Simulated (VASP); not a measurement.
Write the native input for VASP 6.6.1 that does the following.

| Property | Result |
| --- | --- |
| Task | single point |
| Functional | PBE |
| Potentials or basis | VASP PAW PBE potentials, release 64 (Ca_sv, F) |
| Cutoff | 520 eV |
| k mesh | 8 × 8 × 8 |
| Occupations | gaussian, width 0.05 eV |
| Spin | no spin polarisation |
| Dipole correction | no |
| Further INCAR settings | ALGO = Fast; EDIFF = 1e-06; NBANDS = 19 |

The structure of CaF2 lies in POSCAR:

```
CaF2
1.0
    3.4355849834      0.0000000000      0.0000000000
    0.0000000000      3.4355849834      0.0000000000
    0.0000000000      0.0000000000      3.6006851987
Ca F
1 2
Direct
    0.0000000000      0.0000000000      0.5000000000
    0.0000000000      0.5000000000      0.0000000000
    0.5000000000      0.0000000000      0.0000000000
```

The cell comes from a database or a generator and needn't be the stable form of this composition.

The input as run:

INCAR

```
PREC = Accurate
ENCUT = 520
EDIFF = 1E-6
ISMEAR = 0
SIGMA = 0.05
LREAL = False
LASPH = True
NELM = 80
ALGO = Fast
ISIF = 2
LWAVE = False
LCHARG = False
GGA = PE
NBANDS = 19
```

KPOINTS

```
regular mesh
0
Gamma
  8 8 8
```

Potentials or basis: VASP PAW PBE potentials, release 64 (Ca_sv, F).

The run is started by

```sh
$ cat potpaw_PBE.64/Ca_sv/POTCAR potpaw_PBE.64/F/POTCAR > POTCAR
$ mpirun -np 1 vasp_std > vasp.out
```

It gave:

```
Pressure               : -0.6 GPa
Band gap on the k mesh : 2.63 eV, indirect (least direct gap 3.17 eV)
```

Wall time 66 s on 1 thread of Intel(R) Xeon(R) Platinum 8259CL CPU @ 2.50GHz (Skylake/Cascade Lake) (shared host), peak memory 0.19 GiB.
